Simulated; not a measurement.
**YbZn (CsCl-type structure)**

**What was measured.** A cell as deposited of cubic YbZn (space group Pm-3m), temperature not stated, from the Crystallography Open Database (1966), has a = 3.629 Å and 23.90 Å³/atom.

Level of theory: DFT, PBE, scalar-relativistic, no spin polarisation; plane waves to 420 eV with PAW datasets, 10×10×10 k-mesh, Gaussian smearing of 0.05 eV; PAW files: the program's generated set soft_2.

```
Yb Zn
1.0
     3.58744    0.00000    0.00000
     0.00000    3.58744    0.00000
     0.00000    0.00000    3.58744
Yb Zn
1 1
Direct
  0.00000 0.00000 0.00000
  0.50000 0.50000 0.50000
```

The start was a prototype's sites filled with these elements; the Crystallography Open Database holds the compound in this structure.

The cell above was scaled in volume, its shape and atoms being fixed by the lattice's symmetry. Energies are counted from the cell above.

```json
{"V (Å³/atom)": "21.82", "ΔE (meV/atom)": "10.4", "P (GPa)": "2.8"}
{"V (Å³/atom)": "22.16", "ΔE (meV/atom)": "5.3", "P (GPa)": "1.9"}
{"V (Å³/atom)": "22.62", "ΔE (meV/atom)": "1.3", "P (GPa)": "0.9"}
{"V (Å³/atom)": "23.08", "ΔE (meV/atom)": "0.0", "P (GPa)": "0.0"}
{"V (Å³/atom)": "23.55", "ΔE (meV/atom)": "1.2", "P (GPa)": "-0.8"}
{"V (Å³/atom)": "24.01", "ΔE (meV/atom)": "4.6", "P (GPa)": "-1.5"}
{"V (Å³/atom)": "24.70", "ΔE (meV/atom)": "13.1", "P (GPa)": "-2.4"}
{"V (Å³/atom)": "25.39", "ΔE (meV/atom)": "25.3", "P (GPa)": "-3.2"}
```

**Question.** What do the points give for the equilibrium volume, the bulk modulus and its pressure derivative (third-order Birch–Murnaghan)?

**Answer.** V0 = 23.08 Å³/atom, B0 = 43 GPa, B0′ = 5.1.

B0·V0 = 42.7 GPa × 23.08 Å³ = 6.15 eV/atom sets the scale: near the minimum ΔE ≈ ½ B0 V0 x², with x = V/V0 − 1, and a pressure of 0.4 GPa squeezes the volume by about 1 %. At the ends of the curve: x = −5.5 % predicts 9.3 meV/atom and the run gives 10.4; x = +10.0 % predicts 30.8 meV/atom and the run gives 25.3. The curve is steeper than the parabola on the compressed side and flatter on the expanded side: the bulk modulus rises with pressure.

**Comparison.** The computed cell (3.587 Å, 23.08 Å³/atom) differs from the database's by −3.4 % in volume, about −1.1 % in length. PBE more often overestimates volumes; a smaller cell in an f-electron compound without U suggests that the f electrons bond too much.

Without a U the 4f levels of Yb lie too near the Fermi level, so their share of the states there, and what hangs on it, is overstated. These numbers lack spin–orbit coupling. Spin polarisation wasn't allowed in this run, so with an open shell this may not be the ground state. The run is a metal.

Run times: 8 of the runs behind this (PBE single point; inputs of 2 atoms) needed 1.9 to 12 s of wall time each (median 2.6 s), on 2 threads of Arm Neoverse V1. Launch command: `dft run input.yaml --threads 2 --pin off --max-ram 2662MiB --backend cpu --events-out ev --progress --plain --runs-dir out`. The hosts were shared with other jobs. The program was a development build.
